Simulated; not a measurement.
# Energy ranking of CoSn3 structures

Theory: DFT PBE, scalar-relativistic, plane waves, PAW. Settings: cutoff 420 eV, Γ-centred meshes no coarser than 0.19 Å⁻¹ for metals and 0.3 Å⁻¹ for insulators (2π included), Gaussian smearing.

All energies are static (0 K, no zero-point motion). The comparison covers the computed candidates alone. For metals, differences of a few meV/atom aren't resolved. Magnetic atoms first started from parallel or listed moments, and other orders weren't tried. A dash marks a run without spin. The functional can misorder magnetic and non-magnetic phases.

| # | started from | space group | atoms | V (Å³/atom) | ΔE (meV/atom) | gap on mesh (eV) | net m per atom / largest site m (μB) |
| --- | --- | --- | --- | --- | --- | --- | --- |
| 1 | database cell | Cmce (No. 64) | 16 | 21.2 | 0 | 0.00 | - |
| 2 | database cell | I4_1/acd (No. 142) | 32 | 21.3 | 1 | 0.00 | - |
| 3 | A15 type | Pm-3n (No. 223) | 8 | 22.8 | 489 | 0.00 | 0.34 / 1.52 |
| 4 | Cu3Au (L1_2) type | Pm-3m (No. 221) | 4 | 22.7 | 489 | 0.00 | 0.37 / 1.55 |
| 5 | BiF3 (D0_3) type | Fm-3m (No. 225) | 4 | 22.4 | 501 | 0.00 | 0.24 / 1.24 |

The first two are tied within the noise. The first: Space group Cmce (No. 64), orthorhombic, a = 17.078 Å, b = 6.299 Å, c = 6.317 Å. Co has 1 Co at 2.71 Å and 8 Sn at 2.72–2.73 Å; Sn on Wyckoff site f (4 atoms of the primitive cell) is coordinated by 4 Co at 2.72–2.73 Å, 1 Sn at 2.91 Å, 2 Sn at 3.13 Å, 4 Sn at 3.34 Å and 4 Sn at 3.57 Å; Sn on Wyckoff site g (8 atoms of the primitive cell) has 2 Co at 2.73 Å and 2 Sn at 3.03–3.13 Å (next Sn at 3.26 Å). Its energy against the elements is -0.04 eV/atom. Formation energies are uncorrected and refer to the lowest elemental structures computed at the same level.

```
Co Sn
1.0
     8.53898   -3.14927    0.00000
     8.53898    3.14927    0.00000
     0.00000    0.00000    6.31668
Co Sn
4 12
Direct
  0.42062 0.42062 0.00000
  0.92062 0.92062 0.50000
  0.57938 0.57938 0.00000
  0.07938 0.07938 0.50000
  0.83667 0.16333 0.16304
  0.33667 0.66333 0.33696
  0.66333 0.33667 0.66304
  0.16333 0.83667 0.83696
  0.01881 0.65147 0.18311
  0.51881 0.15147 0.31689
  0.15147 0.51881 0.68311
  0.65147 0.01881 0.81689
  0.34853 0.98119 0.18311
  0.84853 0.48119 0.31689
  0.48119 0.84853 0.68311
  0.98119 0.34853 0.81689
```

The second: Space group I4_1/acd (No. 142), tetragonal, a = 6.308 Å, c = 34.191 Å. Co has 1 Co at 2.72 Å and 8 Sn at 2.72–2.73 Å; Sn on Wyckoff site f (8 atoms of the primitive cell) is coordinated by 4 Co at 2.72 Å, 1 Sn at 2.91 Å, 2 Sn at 3.13 Å, 4 Sn at 3.34 Å and 4 Sn at 3.57 Å; Sn on Wyckoff site g (16 atoms of the primitive cell) has 2 Co at 2.73 Å and 2 Sn at 3.03–3.13 Å (next Sn at 3.26 Å).

Run times: 10 of the runs behind this (inputs of 2 to 32 atoms) needed 6.6 s to 15 min of wall time each (median 63 s), on 1 to 8 threads of various Arm Neoverse and Intel Xeon processors (where recorded). Launch command of the longest: `dft run input.yaml --threads 8 --pin off --max-ram 20480MiB --backend cpu --events-out ev --progress --plain --runs-dir out`. Some hosts were shared, and the program was a development build.
